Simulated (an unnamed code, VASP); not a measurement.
# CoSi2: VASP beside the unnamed code

```
Co Si
1.0
     0.00000    2.68014    2.68014
     2.68014    0.00000    2.68014
     2.68014    2.68014    0.00000
Co Si
1 2
Direct
  0.00000 0.00000 0.00000
  0.75000 0.75000 0.75000
  0.25000 0.25000 0.25000
```

The cell comes from a database or a generator and needn't be the stable form of this composition.

Alike in both runs: functional PBE; k mesh 13 × 13 × 13; occupations methfessel-paxton of order 1, width 0.1 eV; no spin polarisation.

The unnamed code relaxed the structure, and its values are those at the end. VASP's run is a single point on that final structure, the one shown.

|  | VASP | unnamed code |
| --- | --- | --- |
| version | VASP 6.6.1 | unnamed code |
| potentials or method | VASP PAW PBE potentials, release 64 (Co, Si) | plane-wave PAW DFT |
| plane-wave cutoff (eV) | 520 | 420 |
| valence electrons in the cell | 17 | 25 |

|  | VASP | unnamed code | unnamed code less VASP |
| --- | --- | --- | --- |
| pressure (GPa) | -0.2 | 0.0 | +0.24 |

The two sets of potentials don't hold the same shells in valence.

Spin polarisation is off, so any magnetic state and its effect on volume and gap are missing.

Time and hardware:

|  | VASP | unnamed code |
| --- | --- | --- |
| wall time | not given | 1.4 s |
| run on | 1 core | 8 threads |
| processor | Intel Xeon Platinum 8259CL (Skylake/Cascade Lake) | Intel Xeon 6975P-C (Granite Rapids) |
| launch command | `mpirun -np 1 vasp_std > vasp.out` | `dft run input.yaml --threads 8 --pin off --max-ram 18841MiB --backend cpu --events-out ev --progress --plain --runs-dir out` |

Each time is that of a single run on a shared host, so it is rough. The unnamed code's time covers its whole relaxation, of 5 steps. The unnamed code was a development build.
